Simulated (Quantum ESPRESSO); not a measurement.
# CuAu3 (Pm-3m) in Quantum ESPRESSO: phonons with PBE

Aim: the phonons of CuAu3 with PBE.

Everything below comes from runs of Quantum ESPRESSO 7.5. Logs are shortened: lines on timing, memory, paths and dates and some standing lists are left out, and cuts for length are marked.

### 1 The structure

The structure is cubic, space group Pm-3m (No. 221). The conventional cell has a = 3.980 Å, b = 3.980 Å, c = 3.980 Å, α = 90.00°, β = 90.00°, γ = 90.00°. Au (site symmetry 4/mmm) is surrounded by 8 Au at 2.81 Å and 4 Cu at 2.81 Å. Around Cu (site symmetry m-3m) lie 12 Au at 2.81 Å.

### 2 Phonons, PBE

Contents of pw.in:

```
&CONTROL
  calculation = 'scf'
  prefix = 'pwscf'
  outdir = './tmp'
  pseudo_dir = './pseudo'
  tprnfor = .true.
  tstress = .true.
  disk_io = 'low'
/
&SYSTEM
  ibrav = 0
  nat = 4
  ntyp = 2
  ecutwfc = 54
  ecutrho = 324
  nbnd = 36
  occupations = 'smearing'
  smearing = 'mv'
  degauss = 0.01999163
/
&ELECTRONS
  conv_thr = 8d-10
  electron_maxstep = 120
  mixing_beta = 0.5
/
ATOMIC_SPECIES
Au   196.9666 Au.GGA_PBE-JTH.UPF
Cu    63.5460 Cu.GGA_PBE-JTH.UPF
CELL_PARAMETERS angstrom
   3.9800000000    0.0000000000    0.0000000000
   0.0000000000    3.9800000000    0.0000000000
   0.0000000000    0.0000000000    3.9800000000
ATOMIC_POSITIONS crystal
Au     0.5000000000    0.5000000000    0.0000000000
Au     0.5000000000    0.0000000000    0.5000000000
Au     0.0000000000    0.5000000000    0.5000000000
Cu     0.0000000000    0.0000000000    0.0000000000
K_POINTS automatic
7 7 7 0 0 0
```

Contents of relax.in:

```
&CONTROL
  calculation = 'vc-relax'
  prefix = 'pwscf'
  outdir = './tmp'
  pseudo_dir = './pseudo'
  tprnfor = .true.
  tstress = .true.
  disk_io = 'low'
  nstep = 40
  forc_conv_thr = 0.0001
  etot_conv_thr = 1d-06
/
&SYSTEM
  ibrav = 0
  nat = 4
  ntyp = 2
  ecutwfc = 54
  ecutrho = 324
  nbnd = 36
  occupations = 'smearing'
  smearing = 'mv'
  degauss = 0.01999163
/
&ELECTRONS
  conv_thr = 8d-10
  electron_maxstep = 120
  mixing_beta = 0.5
/
&IONS
  ion_dynamics = 'bfgs'
/
&CELL
  cell_dynamics = 'bfgs'
  press = 0
  press_conv_thr = 0.2
/
ATOMIC_SPECIES
Au   196.9666 Au.GGA_PBE-JTH.UPF
Cu    63.5460 Cu.GGA_PBE-JTH.UPF
CELL_PARAMETERS angstrom
   3.9800000000    0.0000000000    0.0000000000
   0.0000000000    3.9800000000    0.0000000000
   0.0000000000    0.0000000000    3.9800000000
ATOMIC_POSITIONS crystal
Au     0.5000000000    0.5000000000    0.0000000000
Au     0.5000000000    0.0000000000    0.5000000000
Au     0.0000000000    0.5000000000    0.5000000000
Cu     0.0000000000    0.0000000000    0.0000000000
K_POINTS automatic
7 7 7 0 0 0
```

Contents of scf2.in:

```
&CONTROL
  calculation = 'scf'
  prefix = 'pwscf'
  outdir = './tmp'
  pseudo_dir = './pseudo'
  tprnfor = .true.
  tstress = .true.
  disk_io = 'low'
/
&SYSTEM
  ibrav = 0
  nat = 4
  ntyp = 2
  ecutwfc = 54
  ecutrho = 324
  nbnd = 36
  occupations = 'smearing'
  smearing = 'mv'
  degauss = 0.01999163
/
&ELECTRONS
  conv_thr = 1d-13
  electron_maxstep = 120
  mixing_beta = 0.5
  startingpot = 'file'
  startingwfc = 'file'
/
ATOMIC_SPECIES
Au   196.9666 Au.GGA_PBE-JTH.UPF
Cu    63.5460 Cu.GGA_PBE-JTH.UPF
CELL_PARAMETERS angstrom
   4.0491510507    0.0000000000    0.0000000000
   0.0000000000    4.0491510507    0.0000000000
   0.0000000000    0.0000000000    4.0491510507
ATOMIC_POSITIONS crystal
Au     0.5000000000    0.5000000000    0.0000000000
Au     0.5000000000    0.0000000000    0.5000000000
Au     0.0000000000    0.5000000000    0.5000000000
Cu     0.0000000000    0.0000000000    0.0000000000
K_POINTS automatic
7 7 7 0 0 0
```

Contents of ph.in:

```
phonons of CuAu3
&INPUTPH
  prefix = 'pwscf'
  outdir = './tmp'
  tr2_ph = 1d-18
  fildyn = 'dyn'
  niter_ph = 90
  alpha_mix(1) = 0.4
/
0.0000000000 0.0000000000 0.0000000000
```

Contents of dynmat.in:

```
&INPUT
  fildyn = 'dyn'
  asr = 'crystal'
  filout = 'dynmat.disp'
  fileig = 'dynmat.eig'
/
```

Potentials or basis: JTH 2.0 PBE.

The run is started by

```bash
OMP_NUM_THREADS=1 pw.x -in pw.in > pw.out
OMP_NUM_THREADS=1 pw.x -in relax.in > relax.out
OMP_NUM_THREADS=1 pw.x -in scf2.in > scf2.out
OMP_NUM_THREADS=1 ph.x -in ph.in > ph.out
OMP_NUM_THREADS=1 dynmat.x -in dynmat.in > dynmat.out
```

pw.out:

```text
This program is part of the open-source Quantum ESPRESSO suite
     for quantum simulation of materials; please cite
         "P. Giannozzi et al., J. Phys.:Condens. Matter 21 395502 (2009);
         "P. Giannozzi et al., J. Phys.:Condens. Matter 29 465901 (2017);
         "P. Giannozzi et al., J. Chem. Phys. 152 154105 (2020);
     in publications or presentations arising from this work. More details at

     file Au.GGA_PBE-JTH.UPF: wavefunction(s)  6S 0S 6P 0P 5D 0D renormalized
     file Cu.GGA_PBE-JTH.UPF: wavefunction(s)  3S 3P 0P 3D 0D renormalized
     Message from routine setup:
     using ibrav=0 with symmetry is DISCOURAGED, use correct ibrav instead

     G-vector sticks info
     --------------------
     sticks:   dense  smooth     PW     G-vecs:    dense   smooth      PW
     Sum        1465     973    293                41923    22887    3695

     Using Slab Decomposition

     bravais-lattice index     =            0
     lattice parameter (alat)  =       7.5211  a.u.
     unit-cell volume          =     425.4473 (a.u.)^3
     number of atoms/cell      =            4
     number of atomic types    =            2
     number of electrons       =        52.00
     number of Kohn-Sham states=           36
     kinetic-energy cutoff     =      54.0000  Ry
     charge density cutoff     =     324.0000  Ry
     scf convergence threshold =      8.0E-10
     mixing beta               =       0.5000
     number of iterations used =            8  plain     mixing
     Exchange-correlation= SLA PW PBX PBC
                           (   1   4   3   4   0   0   0)

     celldm(1)=   7.521110  celldm(2)=   0.000000  celldm(3)=   0.000000
     celldm(4)=   0.000000  celldm(5)=   0.000000  celldm(6)=   0.000000

     crystal axes: (cart. coord. in units of alat)
               a(1) = (   1.000000   0.000000   0.000000 )
               a(2) = (   0.000000   1.000000   0.000000 )
               a(3) = (   0.000000   0.000000   1.000000 )

     reciprocal axes: (cart. coord. in units 2 pi/alat)
               b(1) = (  1.000000  0.000000  0.000000 )
               b(2) = (  0.000000  1.000000  0.000000 )
               b(3) = (  0.000000  0.000000  1.000000 )

     PseudoPot. # 1 for Au read from file:
     Au.GGA_PBE-JTH.UPF
     Pseudo is Projector augmented-wave + core cor, Zval = 11.0
     Generated using ATOMPAW code
     Shape of augmentation charge: SINC**2
     Using radial grid of 1127 points,  6 beta functions with:
                l(1) =   0
                l(2) =   0
                l(3) =   1
                l(4) =   1
                l(5) =   2
                l(6) =   2
     Q(r) pseudized with 0 coefficients

     PseudoPot. # 2 for Cu read from file:
     Cu.GGA_PBE-JTH.UPF
     Pseudo is Projector augmented-wave + core cor, Zval = 19.0
     Generated using ATOMPAW code
     Shape of augmentation charge: SINC**2
     Using radial grid of 1047 points,  6 beta functions with:
                l(1) =   0
                l(2) =   0
                l(3) =   1
                l(4) =   1
                l(5) =   2
                l(6) =   2
     Q(r) pseudized with 0 coefficients

     atomic species   valence    mass     pseudopotential
     Au               11.00   196.96660     Au( 1.00)
     Cu               19.00    63.54600     Cu( 1.00)

     48 Sym. Ops., with inversion, found

   Cartesian axes

     site n.     atom                  positions (alat units)
         1        Au     tau(   1) = (   0.5000000   0.5000000   0.0000000  )
         2        Au     tau(   2) = (   0.5000000   0.0000000   0.5000000  )
         3        Au     tau(   3) = (   0.0000000   0.5000000   0.5000000  )
         4        Cu     tau(   4) = (   0.0000000   0.0000000   0.0000000  )

     number of k points=    20  Marzari-Vanderbilt smearing, width (Ry)=  0.0200
                       cart. coord. in units 2pi/alat
        k(    1) = (   0.0000000   0.0000000   0.0000000), wk =   0.0058309
        k(    2) = (   0.0000000   0.0000000   0.1428571), wk =   0.0349854
        k(    3) = (   0.0000000   0.0000000   0.2857143), wk =   0.0349854
        k(    4) = (   0.0000000   0.0000000   0.4285714), wk =   0.0349854
        k(    5) = (   0.0000000   0.1428571   0.1428571), wk =   0.0699708
        k(    6) = (   0.0000000   0.1428571   0.2857143), wk =   0.1399417
[... 12 lines left out ...]
        k(   19) = (   0.2857143   0.4285714   0.4285714), wk =   0.1399417
        k(   20) = (   0.4285714   0.4285714   0.4285714), wk =   0.0466472

     Dense  grid:    41923 G-vectors     FFT dimensions: (  45,  45,  45)

     Smooth grid:    22887 G-vectors     FFT dimensions: (  36,  36,  36)

     Initial potential from superposition of free atoms

     starting charge      51.9994, renormalised to      52.0000
     Starting wfcs are   72 randomized atomic wfcs

     Self-consistent Calculation

     iteration #  1     ecut=    54.00 Ry     beta= 0.50
     Davidson diagonalization with overlap
     ethr =  1.00E-02,  avg # of iterations =  4.2

     Threshold (ethr) on eigenvalues was too large:
     Diagonalizing with lowered threshold

     Davidson diagonalization with overlap
     ethr =  4.90E-04,  avg # of iterations =  5.6

     total energy              =   -2812.21055127 Ry
     estimated scf accuracy    <       0.28955773 Ry
[... 19 lines left out ...]
     total energy              =   -2812.30840595 Ry
     estimated scf accuracy    <       0.00157284 Ry

     iteration #  5     ecut=    54.00 Ry     beta= 0.50
     Davidson diagonalization with overlap
     c_bands:  1 eigenvalues not converged
     c_bands:  1 eigenvalues not converged
     c_bands:  1 eigenvalues not converged
     ethr =  3.02E-06,  avg # of iterations = 11.6

     total energy              =   -2812.30933580 Ry
     estimated scf accuracy    <       0.00089621 Ry

     iteration #  6     ecut=    54.00 Ry     beta= 0.50
     Davidson diagonalization with overlap
     ethr =  1.72E-06,  avg # of iterations =  5.2
[... 39 lines left out ...]
     iteration # 12     ecut=    54.00 Ry     beta= 0.50
     Davidson diagonalization with overlap
     ethr =  3.02E-11,  avg # of iterations =  1.9

     End of self-consistent calculation

          k = 0.0000 0.0000 0.0000 (  2897 PWs)   bands (ev):

   -95.1574 -52.5537 -52.5537 -52.5537   6.9352   9.3595  10.1809  10.1809
    10.1809  10.3030  10.3030  12.7257  12.7257  12.7257  13.9777  13.9777
    14.9205  15.2424  15.2424  15.2967  15.2967  15.2967  15.4521  15.4521
    15.4521  17.9074  17.9074  17.9074  22.8271  22.8271  23.7083  26.8455
    26.8455  26.8455  28.1642  28.1642
[... 147 lines left out ...]
   -95.1574 -52.5538 -52.5538 -52.5538   9.6209   9.7091   9.7998   9.7998
    11.8230  11.8230  11.9741  12.4535  12.7104  12.7104  13.1768  13.1768
    14.2818  14.2818  14.5686  14.9555  14.9836  15.1408  15.1408  15.2600
    15.2600  16.4364  16.5596  16.5596  20.0576  20.0576  20.7418  21.7041
    32.1965  32.4596  32.4597  32.6149

     the Fermi energy is    16.8267 ev

!    total energy              =   -2812.30947675 Ry
     total all-electron energy =     -2812.309477 Ry
     estimated scf accuracy    <          2.0E-10 Ry
     smearing contrib. (-TS)   =       0.00010633 Ry
     internal energy E=F+TS    =   -2812.30958308 Ry

     The total energy is F=E-TS. E is the sum of the following terms:
     one-electron contribution =    -271.40242797 Ry
     hartree contribution      =     133.52131376 Ry
     xc contribution           =     -65.18642222 Ry
     ewald contribution        =    -426.47907261 Ry
     one-center paw contrib.   =   -2182.76297403 Ry

     convergence has been achieved in  12 iterations

     Forces acting on atoms (cartesian axes, Ry/au):

     atom    1 type  1   force =     0.00000000    0.00000000    0.00000000
     atom    2 type  1   force =     0.00000000    0.00000000    0.00000000
     atom    3 type  1   force =     0.00000000    0.00000000    0.00000000
     atom    4 type  2   force =     0.00000000    0.00000000    0.00000000

     Total force =     0.000000     Total SCF correction =     0.000000

     Computing stress (Cartesian axis) and pressure

          total   stress  (Ry/bohr**3)                   (kbar)     P=       82.48
   0.00056070   0.00000000   0.00000000           82.48        0.00        0.00
   0.00000000   0.00056070   0.00000000            0.00       82.48        0.00
   0.00000000   0.00000000   0.00056070            0.00        0.00       82.48

=------------------------------------------------------------------------------=
   JOB DONE.
=------------------------------------------------------------------------------=
```

It took 64 min on 1 thread of Arm Neoverse V1, shared host; peak memory 0.23 GiB.

Results:

| Item | Value |
| --- | --- |
| Free energy | -38263.5015 eV |
| Relaxed volume | 16.60 Å³/atom |
| Relaxed cell | a = 4.049 Å, b = 4.049 Å, c = 4.049 Å, α = 90.00°, β = 90.00°, γ = 90.00° |
| Space group after relaxing (to 0.05 Å) | Pm-3m (No. 221) |
| Pressure after relaxing | 0.0 GPa |
| Band gap on the k mesh | none (metal or under the smearing width) |
| Highest phonon frequency at Γ | 154 cm⁻¹ |

Step by step:
```
step  energy change (eV)  largest force (eV/Å)  pressure (GPa)  volume (Å³)
   1              0.0000                0.0000            8.25        63.04
   2             -0.0785                0.0000            1.43        65.73
   3             -0.0813                0.0000            0.13        66.33
   4             -0.0813                0.0000            0.01        66.39
   5             -0.0813                0.0000            0.00        66.39
```

Final structure:
```yaml
crystal:
  lattice:
    - [4.04915, 0.00000, 0.00000]
    - [0.00000, 4.04915, 0.00000]
    - [0.00000, 0.00000, 4.04915]
  atoms:
    - { symbol: Au, position: [0.50000, 0.50000, 0.00000] }
    - { symbol: Au, position: [0.50000, 0.00000, 0.50000] }
    - { symbol: Au, position: [0.00000, 0.50000, 0.50000] }
    - { symbol: Cu, position: [0.00000, 0.00000, 0.00000] }
```

Levels at points of the mesh, in eV from the Fermi level:
```tsv
k point	band 23	band 24	band 25	band 26	band 27	band 28	band 29	band 30
(0.00, 0.00, 0.00)	-1.32	-1.32	-1.32	1.21	1.21	1.21	5.60	5.60
```

Phonon frequencies in cm⁻¹ (negative: imaginary):
```
              q point                                frequencies
(0.000, 0.000, 0.000)  16 16 16 79 79 79 114 114 114 154 154 154
```

Optical modes at Γ, degenerate ones joined:
| cm⁻¹ | components | symmetry | active in |
| --- | --- | --- | --- |
| 79 | 3 | T2u | silent |
| 111 | 3 | T1u | IR |
| 153 | 3 | T1u | IR |

Caveat: the mesh is thin for the phonons of a metal.
